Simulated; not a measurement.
## TaW: distorted cells

All numbers below come from an electronic-structure code, DFT PBEsol, scalar-relativistic, plane waves, PAW.

Plane waves to 420 eV, a k mesh through Γ of 16×16×10 on the computed 2-atom cell and Gaussian smearing (0.10 eV); no spin polarisation.

Reference cell:

```
CELL_PARAMETERS angstrom
1.61413 -2.30703 0.00000
1.61413 2.30703 0.00000
0.00000 0.00000 4.52140
ATOMIC_POSITIONS crystal
Ta 0.00000 0.00000 0.00000
W 0.50000 0.50000 0.50000
```

Each variant moves atoms of this cell by the vectors given, if any (Å), and then applies a symmetric strain (tensor components, Cartesian axes). The reference cell isn't relaxed at this level. Energies are per atom at zero smearing, counted from the lowest variant. Pressure is positive in compression.

1. strain (xx yy zz yz xz xy, %) -3.47 2.46 -9.50 0.00 0.00 0.00
2. strain (xx yy zz yz xz xy, %) 1.65 2.49 0.57 0.00 0.00 0.00
3. strain (xx yy zz yz xz xy, %) 0.92 -6.69 -3.48 0.00 0.00 0.00

```csv
variant,ΔE (meV/atom),P (GPa),largest force (eV/Å),gap on mesh (eV),space group
1,?,?,?,?,?
2,0.0,-15.09,0.00,0,Cmmm
3,52.3,23.45,0.00,0,Cmmm
```

Task: Give the withheld rows.

Result:
```tsv
variant	ΔE (meV/atom)	P (GPa)	largest force (eV/Å)	gap on mesh (eV)	space group
1	179.4	32.25	0.00	0	Cmmm
```

Spin-orbit coupling is left out, which matters for the bands of heavy elements.

Time and hardware: 3 timed runs behind this (PBEsol single point; inputs of 2 atoms) took 12 to 16 s of wall time each, on one thread (processor not recorded). The program was a development build.
